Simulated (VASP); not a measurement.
The system is TlCl.

```
CELL_PARAMETERS angstrom
0.00000 3.21955 3.21955
3.21955 0.00000 3.21955
3.21955 3.21955 0.00000
ATOMIC_POSITIONS crystal
Tl 0.00000 0.00000 0.00000
Cl 0.50000 0.50000 0.50000
```

The cell comes from a database or a generator and needn't be the stable form of this composition.

Base run:

- Program: VASP 6.6.1
- Functional: SCAN
- Potentials or basis: VASP PAW PBE potentials, release 64 (Tl_d, Cl)
- Cutoff: 520 eV
- k mesh: 7 × 7 × 7
- Occupations: fermi-dirac, width 0.05 eV
- Spin: no spin polarisation

Its results: band gap on the k mesh 2.98 eV, direct; pressure -0.4 GPa.

The run is repeated on the same cell with these changes: functional from SCAN to AM05. What comes out?

Band gap on the k mesh 2.73 eV, direct; pressure -0.1 GPa.

SCAN gives the wider gap, since meta-GGAs in the generalised Kohn-Sham scheme recover part of the derivative discontinuity.

Caveats: the PAW data sets were made with another functional, which shifts forces and pressure a little; spin-orbit coupling is left out, which as a rule narrows the gap of such compounds by several tenths of an eV; the mesh misses the band edges, which the band path finds closer together.

Wall times with 2 atoms in the input: AM05 band structure, 54 s; SCAN band structure, 3.4 min. They ran on one MPI rank of Intel Xeon 6975P-C (Granite Rapids). Launch command: `mpirun -np 1 vasp_std > vasp.out`. This isn't a like-for-like benchmark. The hosts were shared, so the times are rough.
